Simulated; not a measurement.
## Strain response of HfIr₃

These are results of DFT PBEsol, scalar-relativistic, plane waves, PAW, not measurements. (420 eV cutoff, 14×14×14 k-mesh, Gaussian smearing of 0.10 eV, no spin polarisation)

Starting point, cell and atoms relaxed:

```yaml
crystal:
  lattice:
    - [3.92368, 0.00000, 0.00000]
    - [0.00000, 3.92368, 0.00000]
    - [0.00000, 0.00000, 3.92368]
  atoms:
    - { symbol: Hf, position: [0.00000, 0.00000, 0.00000] }
    - { symbol: Ir, position: [0.00000, 0.50000, 0.50000] }
    - { symbol: Ir, position: [0.50000, 0.00000, 0.50000] }
    - { symbol: Ir, position: [0.50000, 0.50000, 0.00000] }
```

Deformation: all cell vectors scaled alike, the atoms relaxed, all within the symmetry that the strain leaves. Energies are extrapolated to zero smearing.

Spin–orbit coupling is left out, which can shift energies with elements as heavy as these.

| strain (%) | ΔE (meV/atom) | a (Å) | b (Å) | c (Å) |
| --- | --- | --- | --- | --- |
| -3.0 | 130.2 | 3.806 | 3.806 | 3.806 |
| -2.0 | 55.5 | 3.845 | 3.845 | 3.845 |
| -1.0 | 13.3 | 3.884 | 3.884 | 3.884 |
| +0.0 | 0.0 | 3.924 | 3.924 | 3.924 |
| +1.0 | 12.7 | 3.963 | 3.963 | 3.963 |
| +2.0 | 48.6 | 4.002 | 4.002 | 4.002 |
| +3.0 | 105.1 | 4.041 | 4.041 | 4.041 |

Question: What stiffness (1/V) d²E/dε² at zero strain does a cubic fit over all points give?

Answer: A cubic fit gives (1/V) d²E/dε² = 2775 GPa at zero strain (nine times the bulk modulus at fixed shape).

Cost: 7 runs of about 1.2 core-minutes in all, on Intel Xeon Platinum 8488C (Sapphire Rapids) (shared hosts).